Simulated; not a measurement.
Relaxed (001) slab cut from KAuS (space group Cmcm (No. 63)); the slab's formula is KAuS, its outer planes Au (top) and KS (bottom):

```
CELL_PARAMETERS angstrom
5.03965 0.00000 0.00000
-0.97960 4.94352 0.00000
0.00000 0.00000 27.53886
ATOMIC_POSITIONS crystal
K 0.36914 0.63086 0.26626
S 0.80759 0.19241 0.27748
Au 0.99709 0.00291 0.34077
K 0.60969 0.39031 0.38891
S 0.17655 0.82345 0.40877
Au 0.98145 0.01855 0.47202
K 0.37662 0.62338 0.52184
S 0.79662 0.20338 0.53876
Au 0.00048 0.99952 0.59961
K 0.62577 0.37423 0.66365
S 0.20470 0.79530 0.66050
Au 0.05431 0.94569 0.73135
```

Computed with DFT PBE, scalar-relativistic, plane waves, PAW. Settings: cutoff 420 eV, Γ-centred mesh 6×6×1 on the computed 12-atom cell, Gaussian smearing of 0.05 eV; no spin polarisation. The cell repeats along c with a dipole correction in the vacuum.

The potential is the smooth part; its values at the atoms depend on the PAW datasets.

(1) How does the plane-averaged electrostatic potential energy of an electron run along c, counted from the top of the valence band?

Spin-orbit coupling is left out, which matters for the bands of heavy elements.

Results:

(1) z (Å), V (eV) and a bar:
```
     2.58       4.03 ##############################
     2.87       4.03 ##############################
     3.16       4.03 ##############################
     3.44       4.03 ##############################
     3.73       4.03 ##############################
     4.02       4.03 ##############################
     4.30       4.02 ##############################
     4.59       4.02 ##############################
     4.88       4.01 ##############################
     5.16       3.99 ##############################
     5.45       3.95 ##############################
     5.74       3.86 #############################
     6.02       3.67 #############################
     6.31       3.22 ###########################
     6.60       1.98 #######################
     6.88      -0.44 ################
     7.17      -3.12 #######
     7.46      -4.05 ####
     7.75      -3.16 #######
     8.03      -1.09 ##############
     8.32       1.12 #####################
     8.61       1.28 #####################
     8.89      -0.37 ################
     9.18      -1.69 ############
     9.47      -2.21 ##########
     9.75      -2.00 ###########
    10.04      -1.49 ############
    10.33      -1.60 ############
    10.61      -2.98 ########
    10.90      -3.99 ####
    11.19      -3.20 #######
    11.47      -1.50 ############
    11.76       0.20 ##################
    12.05       1.42 ######################
    12.34       0.41 ##################
    12.62      -1.32 #############
    12.91      -2.31 ##########
    13.20      -2.48 #########
    13.48      -1.95 ###########
    13.77      -1.50 ############
    14.06      -2.32 ##########
    14.34      -4.07 ####
    14.63      -4.41 ###
    14.92      -3.15 #######
    15.20      -1.28 #############
    15.49       0.42 ##################
    15.78       0.36 ##################
    16.06      -1.18 #############
    16.35      -2.23 ##########
    16.64      -2.44 #########
    16.92      -1.82 ###########
    17.21      -0.64 ###############
    17.50      -0.96 ##############
    17.79      -3.47 ######
    18.07      -5.15 #
    18.36      -5.32
    18.65      -3.73 #####
    18.93      -0.82 ##############
    19.22       0.57 ###################
    19.51      -0.51 ###############
    19.79      -1.91 ###########
    20.08      -2.44 #########
    20.37      -2.03 ###########
    20.65      -0.59 ###############
    20.94       1.54 ######################
    21.23       2.91 ##########################
    21.51       3.43 ############################
    21.80       3.67 #############################
    22.09       3.79 #############################
    22.38       3.85 #############################
    22.66       3.88 ##############################
    22.95       3.89 ##############################
    23.24       3.90 ##############################
    23.52       3.90 ##############################
    23.81       3.91 ##############################
    24.10       3.91 ##############################
    24.38       3.91 ##############################
    24.67       3.91 ##############################
    24.96       3.91 ##############################
```

The vacuum level lies 3.91 eV (top face) and 4.03 eV (bottom face) above the top of the valence band.

Wall times: PBE cell relaxation (6 atoms), 6.7 s on 4 threads; PBE relaxation (12 atoms), 8.3 min on one thread. The processor wasn't recorded. Launch command of the longer: `dft run input.yaml --threads 1 --pin off --max-ram 3072MiB --backend cpu --events-out ev --progress --plain --runs-dir out`. Each time covers all that its run computed. The program was a development build.
